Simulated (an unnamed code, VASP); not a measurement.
# H2PtO2 in two plane-wave programs, part 2 of 2

Wanted: the spread between two codes on one cell, functional and k mesh. The cell is taken from a series of runs on this material, whose earlier steps may have relaxed, scaled, displaced or heated it; both programs get it as it stands. Other levels of theory on this material are compared in a session of their own.

VASP 6.6.1 and the unnamed code.

So far: Starting point; VASP: single point, PBE, spin-orbit coupling.

## (3) the unnamed code: single point, PBE, spin-orbit coupling

Level of this step: the unnamed code beside VASP: Kohn-Sham DFT, plane waves, PBE, spin-orbit coupling (unnamed code).

The unnamed code runs on its fully relativistic PAW (standard-fr) files.

The same cell, functional and mesh now go to the unnamed code, which takes its cutoff from its data sets.

input.yaml

```yaml
crystal:
  lattice:
    - [4.1072855214, 0.5568599847, 0.0]
    - [2.5350680492, 3.2792251193, 0.0]
    - [0.0, 0.0, 17.23]
  atoms:
    - { symbol: Pt, position: [0.3281230034, 0.3403363966, 0.5] }
    - { symbol: O, position: [-0.260566468, -0.2483530762, 0.5646035385] }
    - { symbol: O, position: [0.9168124762, 0.929025868, 0.4353964615] }
    - { symbol: H, position: [0.6102707549, -0.3775158334, 0.5622384243] }
    - { symbol: H, position: [1.0459752334, 1.0581886451, 0.4377615757] }
kpoints:
  mp_grid: { grid: [9, 9, 1] }
scf:
  occupations: { method: fixed }
hamiltonian:
  xc: pbe
  pseudopotentials: { kind: paw_fr }
magnetization:
  noncollinear: true
  spin_orbit: true
output:
  optics:
    e_range: [0, 12]
    de: 0.05
    sigma: 0.05
    nscf_kmesh: { grid: [12, 12, 1] }
    bands: { spectra_wanted_up_to: 12 }
```

On the command line:

```bash
$ dft run input.yaml --threads 4 --pin off --max-ram 8192MiB --backend cpu --events-out ev --progress --plain --runs-dir out
```

Numbers of over 12 decimals in the logs are rounded to 6 here.

Log:

```text
Engine: dft, x86_64-unknown-linux-gnu
Pseudopotentials: kind: paw_fr
Pseudopotential: Pt, paw_fr, valence charge 18, recommended cutoff 420 eV (normal), Pt.paw#standard-fr
Pseudopotential: O, paw_fr, valence charge 6, recommended cutoff 420 eV (normal), O.paw#standard-fr
Pseudopotential: H, paw_fr, valence charge 1, recommended cutoff 420 eV (normal), H.paw#standard-fr
Functional definition: PBE
  parameter kappa = 0.804
  parameter beta = 0.066725
  exchange = pbe_x(kappa = kappa, mu = beta*pi^2/3)
  correlation = pbe_c(beta = beta)
non-collinear run that drives no moment, with spin-orbit: no starting moment large enough to seed its density (crystal.atoms[].spin), no starting occupations that ask for one, no magnetisation constraint and no magnetic field, so the semilocal B_xc is pinned to zero
Crystal: 5 atoms, lattice volume = 207.743 Å³
Basis set: ecut = 420 eV, 4049 PW (Γ)
Bands: 42, of which v1, the nominal top of the filled ones, is band 32 counted from 1 (31 counted from 0)
Symmetry: 4 space group operations + 4 with time reversal
Magnetic group: BNS 12.59 (UNI 66), of the structure as read, at distance tolerance 5.9e-5 Å
k-points: 25 of 81
Projection manifold: j_resolved (fully-relativistic pseudo-atomic orbitals)
Non-local potential: Pt, projectors of the file, l = 0: 3, l = 1: 4, l = 2: 4, l = 3: 2
Non-local potential: O, projectors of the file, l = 0: 2, l = 1: 4, l = 2: 2
Non-local potential: H, projectors of the file, l = 0: 2, l = 1: 2
PAW form: soft (Blöchl's): semilocal exchange-correlation on the pseudo side does not see the compensation charge
PAW one-centre angular grid: Pt, 590 points (default); XC on 64 Gauss nodes
PAW one-centre angular grid: O, 110 points (default); XC on 64 Gauss nodes
PAW one-centre angular grid: H, 110 points (default); XC on 64 Gauss nodes
Initial density: superposition of atomic densities (neutral atoms: chi_scale 0, normalization atom)
Initial wavefunctions: pseudopotential atomic-orbital guess
Functional: x = pbe(κ = 0.804, μ = 0.219515), c = pbe(β = 0.066725)
SCF iter   1: F=—  HF=-13725.521122 eV  |F-HF|=—  |Δ(HF+E_count)|=         —  Δρ=8.30e-2  dr2=1.28e1  dr2_m=0.00e0 (ungated)  ethr=3.10e-3  |M|=0.00e0 ∫|m|=0.00e0 μB  |m|>n=0.0e0 m-floor=0.0e0 τ_xc=0.0e0  β_m=0.30  ⟨swp⟩=5.0  Hψ=2162  notcnv=0  defer=144
preconditioner: auto → Resta (q_TF=auto, 1.998 Å⁻¹)  ε∞=1.9  [insulator: Δε(μ)=2.295 eV  Ē_g=13.454 eV  n_scr=24 (ndim 8)  ℏωp=12.6 eV  f_vac=0.708  ε∞_Penn≈1.9  vacuum switching on, ρ_ref=1.3e-2 e/Å³]
spin=Noncollinear: Resta preconditioning applied to the charge; magnetization (m_x, m_y, m_z) channels mix plain (no charge-response kernel on spin).
SCF iter   2: F=—  HF=-13722.573838 eV  |F-HF|=—  |Δ(HF+E_count)|=    2.95e0  Δρ=3.30e-2  dr2=8.01e-1  dr2_m=0.00e0 (ungated)  ethr=3.10e-3  |M|=0.00e0 ∫|m|=0.00e0 μB  |m|>n=0.0e0 m-floor=0.0e0 τ_xc=0.0e0  β_m=0.32  ⟨swp⟩=4.0  Hψ=1422  notcnv=0  defer=150
SCF iter   3: F=—  HF=-13722.453636 eV  |F-HF|=—  |Δ(HF+E_count)|=   1.20e-1  Δρ=2.11e-2  dr2=2.96e-1  dr2_m=0.00e0 (ungated)  ethr=2.50e-3  |M|=0.00e0 ∫|m|=0.00e0 μB  |m|>n=0.0e0 m-floor=0.0e0 τ_xc=0.0e0  β_m=0.58  ⟨swp⟩=1.2  Hψ=632  notcnv=0  defer=138
SCF iter   4: F=—  HF=-13722.402455 eV  |F-HF|=—  |Δ(HF+E_count)|=   5.12e-2  Δρ=1.60e-3  dr2=3.89e-3  dr2_m=0.00e0 (ungated)  ethr=9.26e-4  |M|=0.00e0 ∫|m|=0.00e0 μB  |m|>n=0.0e0 m-floor=0.0e0 τ_xc=0.0e0  β_m=0.62  ⟨swp⟩=3.0  Hψ=918  notcnv=0  defer=150
SCF iter   5: F=—  HF=-13722.402403 eV  |F-HF|=—  |Δ(HF+E_count)|=   5.24e-5  Δρ=4.78e-4  dr2=3.11e-4  dr2_m=0.00e0 (ungated)  ethr=1.22e-5  |M|=0.00e0 ∫|m|=0.00e0 μB  |m|>n=0.0e0 m-floor=0.0e0 τ_xc=0.0e0  β_m=0.72  ⟨swp⟩=3.1  Hψ=774  notcnv=0  defer=150
SCF iter   6: F=—  HF=-13722.402544 eV  |F-HF|=—  |Δ(HF+E_count)|=   1.41e-4  Δρ=8.97e-5  dr2=9.41e-6  dr2_m=0.00e0 (ungated)  ethr=9.73e-7  |M|=0.00e0 ∫|m|=0.00e0 μB  |m|>n=0.0e0 m-floor=0.0e0 τ_xc=0.0e0  β_m=0.81  ⟨swp⟩=2.0  Hψ=776  notcnv=0  defer=150
SCF iter   7: F=—  HF=-13722.402557 eV  |F-HF|=—  |Δ(HF+E_count)|=   1.33e-5  Δρ=1.90e-5  dr2=5.13e-7  dr2_m=0.00e0 (ungated)  ethr=2.94e-8  |M|=0.00e0 ∫|m|=0.00e0 μB  |m|>n=0.0e0 m-floor=0.0e0 τ_xc=0.0e0  β_m=0.85  ⟨swp⟩=2.0  Hψ=729  notcnv=0  defer=150
SCF iter   8: F=—  HF=-13722.402582 eV  |F-HF|=—  |Δ(HF+E_count)|=   2.47e-5  Δρ=4.38e-6  dr2=2.71e-8  dr2_m=0.00e0 (ungated)  ethr=1.60e-9  |M|=0.00e0 ∫|m|=0.00e0 μB  |m|>n=0.0e0 m-floor=0.0e0 τ_xc=0.0e0  β_m=0.85  ⟨swp⟩=2.1  Hψ=832  notcnv=0  defer=148
SCF iter   9: F=—  HF=-13722.402582 eV  |F-HF|=—  |Δ(HF+E_count)|=   5.60e-9  Δρ=5.28e-7  dr2=4.40e-10  dr2_m=0.00e0 (ungated)  ethr=8.46e-11  |M|=0.00e0 ∫|m|=0.00e0 μB  |m|>n=0.0e0 m-floor=0.0e0 τ_xc=0.0e0  β_m=0.92  ⟨swp⟩=3.0  Hψ=1033  notcnv=0  defer=148
SCF iter  10: F=—  HF=-13722.402582 eV  |F-HF|=—  |Δ(HF+E_count)|=   1.11e-9  Δρ=8.74e-8  dr2=1.33e-11  dr2_m=0.00e0 (ungated)  ethr=1.37e-12  |M|=0.00e0 ∫|m|=0.00e0 μB  |m|>n=0.0e0 m-floor=0.0e0 τ_xc=0.0e0  β_m=0.94  ⟨swp⟩=2.1  Hψ=770  notcnv=0  defer=148
SCF iter  11: F=—  HF=-13722.402582 eV  |F-HF|=—  |Δ(HF+E_count)|=  3.27e-11  Δρ=7.76e-8  dr2=1.29e-11  dr2_m=0.00e0 (ungated)  ethr=1.00e-12  |M|=0.00e0 ∫|m|=0.00e0 μB  |m|>n=0.0e0 m-floor=0.0e0 τ_xc=0.0e0  β_m=0.74  ⟨swp⟩=18.4  Hψ=3021  notcnv=0
SCF iter  12: F=-13722.402582 eV  HF=-13722.402582 eV  |F-HF|=3.64e-12  |Δ(HF+E_count)|=    0.00e0  Δρ=1.60e-8  dr2=4.07e-13  dr2_m=0.00e0 (ungated)  ethr=1.00e-12  |M|=0.00e0 ∫|m|=0.00e0 μB  |m|>n=0.0e0 m-floor=0.0e0 τ_xc=0.0e0  ⟨swp⟩=1.8  Hψ=1165  notcnv=0
SCF 1 converged in 12 iterations: F = -13722.402582 eV  dr2 = 4.07e-13
  greatest PAW one-centre occupation: 1.000 electrons in one spin orbital (limit 2), on the Pt atom at site 0 (counted from 0), in its partial waves of l = 0
NSCF: frozen V_eff on 43 k-points
output.optics: what the bands over the 82 summed would add to eps1, eps2 and the energy-loss function is held between a lower and an upper bound (12 Lanczos steps). eps1, eps2 and their loss function (loss_summed_bands) are given on every row as the summed bands alone make them. Along an axis, on a row where the two bounds hold the loss function to about 1 % of the greater of itself and 0.5 % of |1/eps|, its cell (loss_completed) is given, with the completed eps1 and eps2 that it is formed of (a cell that is left empty reads nan in the table and null in the record). The two bounds hold it so along every axis on all 241 rows up to 12.000 eV. [rest of the remark cut]
SCF converged after 12 iterations
Magnetization: |M| = 0.0000 μB,  M = (+0.0000, +0.0000, +0.0000) μB
Absolute magnetization: 0.0000 μB (∫|m|)
  site 0: m = (+0.0000, +0.0000, +0.0000) μB, |m| = 0.0000 μB  (R = 0.84 Å)
  site 1: m = (+0.0000, +0.0000, +0.0000) μB, |m| = 0.0000 μB  (R = 0.41 Å)
  site 2: m = (+0.0000, +0.0000, +0.0000) μB, |m| = 0.0000 μB  (R = 0.41 Å)
  site 3: m = (+0.0000, +0.0000, +0.0000) μB, |m| = 0.0000 μB  (R = 0.41 Å)
  site 4: m = (+0.0000, +0.0000, +0.0000) μB, |m| = 0.0000 μB  (R = 0.41 Å)
Free energy (F): -13722.402582 eV
Harris-Foulkes:  -13722.402582 eV  (|F-HF|=3.64e-12)
Internal energy: -13722.402582 eV  (E = F + TS)
E sigma→0 (E₀):  -13722.402582 eV
Fermi energy:    -2.693067 eV
--- Per-component energies (eV) ---
  E_band       = -755.787016
  E_kinetic    = 1012.344804
  E_local      = -18429.737862  (includes V_loc(G=0)·N_el)
  E_nonlocal   = 288.953148
  E_hartree    = 8619.876860
  E_xc         = -424.284958
  E_vxc        = -510.213220  (∫ρ·V_xc dr)
  E_paw        = -9797.994167  (= ΣΔE_a)
  E_vpaw       = -356.890340  (= ΣTr[D̂ρ^β])
  E_aug_tail   = 0.002720  (compensation charges beyond the density's cutoff)
  E_ewald      = 5008.436874
  E_smearing   = -0.000000  (= −TS)
  E_closure    = -0.000000  (closes the sum)
  Σ components = -13722.402582   (vs F -13722.402582, Δ=0.00e0)
--- Band table (eV; the first three rows and the last of 25) ---
  k-point 0: bands = [... 28 lower, -3.8820, -3.8820, -2.8053, -2.8053, 0.4994, 0.4994, 0.7124, 0.7124, ... 6 higher]
  k-point 1: bands = [... 28 lower, -3.7419, -3.7419, -2.8304, -2.8304, 0.1661, 0.1661, 0.7648, 0.7648, ... 6 higher]
  k-point 2: bands = [... 28 lower, -3.5697, -3.5697, -2.9046, -2.9046, -0.2837, -0.2837, 1.2079, 1.2079, ... 6 higher]
  k-point 24: bands = [... 28 lower, -3.4872, -3.4872, -2.7450, -2.7450, 0.2198, 0.2198, 1.5035, 1.5035, ... 6 higher]
```

Elapsed: 1.8 min, on 4 threads of Intel Xeon Platinum 8375C at 2.90GHz (Ice Lake), shared host; peak memory 2.2 GiB.

## (4) Differences

Known differences besides the potentials themselves: spin-orbit coupling enters by fully relativistic files in the unnamed code and inside the spheres in VASP; fixed occupations in the unnamed code, narrow Gaussian smearing in VASP; the data sets hold 32 valence electrons in the unnamed code (on its fully relativistic PAW (standard-fr) files) and 24 in VASP; the cutoff is 420 eV in the unnamed code and 520 eV in VASP. Total energies have different zeros and are not compared.

The two programs side by side:

```tsv
quantity	unnamed code	VASP	difference
gap on the k mesh (eV)	2.225	2.168	+0.057
```

A gap on the mesh is an upper bound, since the band edges may lie between its points. Where the cell holds vacuum, a pressure given here is an average over it and none of the material.

## (5) What came out

* difference in gap on the k mesh (single point, PBE, spin-orbit coupling): 0.057 eV

**Reading.** The difference in gap on the k mesh is 0.057 eV (single point, PBE, spin-orbit coupling), within the 0.08 eV picked in this series as the mark of a large difference. The data sets hold unlike numbers of valence electrons (32 in the unnamed code and 24 in VASP), so part of the differences may come from the potentials. 4 further pairs of this series are not shown here. How closely two codes agree says nothing of how well the functional describes the real material.

[Lines on the potential files, build, host, timing and source positions are cut from VASP's logs without a mark.]

[Logs are printed without paths, hosts, clocks, repeated set-up lines and the standing remarks that a program may print on its own settings, such as how far it seeks lower states.]

[Hosts, paths, dates, database ids (printed as entryN), source tags and the programs' standing remarks are cut or masked in the printed files.]

[VASP runs that did not converge can be left out without a line of their own.]
